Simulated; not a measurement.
Input and command of a calculation (plane waves; scalar-relativistic PAW potentials unless the input names others):

```yaml
crystal:
  lattice:
    - [6.862187884, 0.0, 0.0]
    - [0.0, 6.862187884, 0.0]
    - [0.0, 0.0, 4.4013024729]
  atoms:
    - { symbol: Ca, position: [0.0041053211, 0.0099208577, -0.0031861129] }
    - { symbol: Ca, position: [0.5041053211, 0.5099208577, 0.4968138871] }
    - { symbol: Br, position: [0.7824209169, 0.1474481888, 0.5159305645] }
    - { symbol: Br, position: [0.7011577985, 0.7069733351, -0.0031861129] }
    - { symbol: Br, position: [0.3070528437, 0.3128683803, -0.0031861129] }
    - { symbol: Br, position: [0.2011577985, 0.8128683803, 0.4968138871] }
basis:
  ecutwfc: 420
kpoints:
  mp_grid: { grid: [4, 4, 6], shift: [0.5, 0.5, 0.5] }
hamiltonian:
  xc: pbe
scf:
  occupations: { method: gaussian, width: 0.05 }
output:
  forces: true
  eigenvalues: true
  stress: true
```

```bash
dft run input.yaml --threads 1 --pin off --max-ram 2560MiB --backend cpu --events-out ev --progress --plain --runs-dir out
```

Abridged log:
```
Basis set: ecut = 420 eV, 4059 PW (Γ), exchange–correlation on 96×96×60 points (8 copies of the dense FFT grid, shifted against one another)
Bands: 30, of which v1, the nominal top of the filled ones, is band 24 counted from 1 (23 counted from 0)
Symmetry: 1 space group operations
k-points: 48 of 96 (time reversal used)
SCF iter   1: F=—  HF=-14778.622098 eV  |F-HF|=—  |Δ(HF+E_count)|=         —  Δρ=5.68e-4  dr2=8.40e-4  ethr=1.77e-3  ⟨swp⟩=10.5  Hψ=8738  notcnv=0
SCF iter   2: F=—  HF=-14778.624378 eV  |F-HF|=—  |Δ(HF+E_count)|=   2.28e-3  Δρ=3.73e-4  dr2=4.44e-4  ethr=1.75e-6  ⟨swp⟩=3.3  Hψ=3646  notcnv=0  defer=8
SCF iter   3: F=—  HF=-14778.624489 eV  |F-HF|=—  |Δ(HF+E_count)|=   1.12e-4  Δρ=1.50e-4  dr2=5.19e-5  ethr=9.25e-7  ⟨swp⟩=2.0  Hψ=1950  notcnv=0  defer=4
automatic band count: iteration 3 solves 29 bands in place of 30: the levels show a gap, and the empty bands left out lie too high to hold charge; the band table lists the bands solved (type scf.n_extra_bands for more)
SCF iter   4: F=—  HF=-14778.624526 eV  |F-HF|=—  |Δ(HF+E_count)|=   3.70e-5  Δρ=6.24e-5  dr2=1.25e-5  ethr=1.08e-7  ⟨swp⟩=2.1  Hψ=1918  notcnv=0  defer=4
SCF iter   5: F=—  HF=-14778.624541 eV  |F-HF|=—  |Δ(HF+E_count)|=   1.50e-5  Δρ=2.47e-5  dr2=2.14e-6  ethr=2.61e-8  ⟨swp⟩=2.0  Hψ=1984  notcnv=0  defer=4
SCF iter   6: F=—  HF=-14778.624542 eV  |F-HF|=—  |Δ(HF+E_count)|=   9.29e-7  Δρ=1.31e-5  dr2=7.61e-7  ethr=4.45e-9  ⟨swp⟩=2.0  Hψ=1821  notcnv=0  defer=4
SCF iter   7: F=—  HF=-14778.624542 eV  |F-HF|=—  |Δ(HF+E_count)|=   1.76e-7  Δρ=5.82e-6  dr2=1.51e-7  ethr=1.59e-9  ⟨swp⟩=2.1  Hψ=1777  notcnv=0  defer=4
SCF iter   8: F=-14778.624542 eV  HF=-14778.624542 eV  |F-HF|=2.69e-9  |Δ(HF+E_count)|=   5.19e-8  Δρ=8.88e-7  dr2=4.33e-9  ethr=2.08e-10  ⟨swp⟩=8.2  Hψ=5904  notcnv=0
SCF 1 converged in 8 iterations: F = -14778.624542 eV  dr2 = 4.33e-9
SCF converged after 8 iterations
Free energy (F): -14778.624542 eV
Harris-Foulkes:  -14778.624542 eV  (|F-HF|=2.69e-9)
Internal energy: -14778.624542 eV  (E = F + TS)
E sigma→0 (E₀):  -14778.624542 eV
Fermi energy:    4.104347 eV
--- Forces (eV/Å), atoms counted from 1 ---
  atom   1  Ca     0.19301610    -0.16823593     0.22177362
  atom   2  Ca     0.09354714    -0.04924234     0.00871029
  atom   3  Br    -0.30564437     0.62495127    -0.28970612
  atom   4  Br    -0.05603338    -0.30593269     0.03199961
  atom   5  Br    -0.05403660     0.01588884     0.01682819
  atom   6  Br     0.12916853    -0.11741995     0.01039728
--- Stress (GPa, compression-positive) ---
        0.198740       0.022561       0.241251
        0.022561       0.151170      -0.191507
        0.241251      -0.191507       0.408689
  P = ⅓ Tr σ = 0.2529 GPa (2.529 kbar)
```

Apart from outputs and empty bands, the input differs from a reference run on usual settings in kpoints.mp_grid.shift: not typed → [0.5, 0.5, 0.5]. The reference, at the same geometry (not necessarily relaxed), gave pressure 0.25 GPa, largest force 0.754 eV/Å, gap on the mesh 4.46 eV. This run converged in 8 SCF iterations (reference: 8) with an energy at zero smearing 0.01 meV/atom below the reference's, pressure 0.25 GPa, largest force 0.754 eV/Å, gap on the mesh 4.67 eV.

It took 31 s on 1 thread of Arm Neoverse V1 (shared host), peak memory 0.48 GiB.